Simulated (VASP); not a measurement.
# FeO: hyperfine tensors, by Hubbard U

FeO, Fm-3m (no. 225), 2 atoms in the cell.

| Hubbard U | Contact coupling of O (MHz) | Contact coupling of Fe (MHz) | Time (s) |
|---|---|---|---|
| – | -64.9 | -12.4 | 38 |
| Fe shell d, U 2 | -57.4 | -13.1 | 35 |
| Fe shell d, U 4 | -49.2 | -13.9 | 35 |
| Fe shell d, U 6 | -40.6 | -14.7 | 35 |

Limits: The run is of a ferromagnetic state, which has no gap here; the crystal's own order may differ; these potentials hold the 3s shell of Fe in the core; contact fields depend strongly on where it sits.

## Input of the first row

INCAR:
```
GGA      = PE             # functional
PREC     = Accurate       # precision mode
ENCUT    = 600            # plane-wave cutoff, eV
EDIFF    = 1E-7           # SCF threshold, eV
LREAL    = F              # projectors in reciprocal space
LASPH    = T              # aspherical terms in the spheres
ALGO     = Normal         # electronic algorithm
NELM     = 120            # most SCF steps
LWAVE    = F              # write WAVECAR
LCHARG   = F              # write CHGCAR
ISMEAR   = 0              # smearing method
SIGMA    = 0.02           # smearing width, eV
ISPIN    = 2              # spin polarisation
MAGMOM   = 3 0            # initial moments
LORBIT   = 11             # projections on sites
LMAXMIX  = 4              # l up to which the mixer works
KPAR     = 2            
LHYPERFINE= T            
NGYROMAG = 1.3789 -5.7742
```

KPOINTS:
```
k-points
0
Gamma
  10 10 10
```

POSCAR:
```
FeO
1.0
    0.0000000000      2.1554000000      2.1554000000
    2.1554000000      0.0000000000      2.1554000000
    2.1554000000      2.1554000000      0.0000000000
Fe O
1 1
Direct
    0.0000000000      0.0000000000      0.0000000000
    0.5000000000      0.5000000000      0.5000000000
```

Commands:
```
cat potpaw_PBE.64/Fe/POTCAR potpaw_PBE.64/O/POTCAR > POTCAR
mpirun -np 2 vasp_std > vasp.out
```

Changes of the last row against the first:
```
+ LDAU = True
+ LDAUTYPE = 2
+ LDAUL = 2 -1
+ LDAUU = 6 0
+ LDAUJ = 0 0
```

VASP 6.6.1 took 38 s on 2 cores (Intel Xeon Platinum 8488C (Sapphire Rapids)), a shared host.
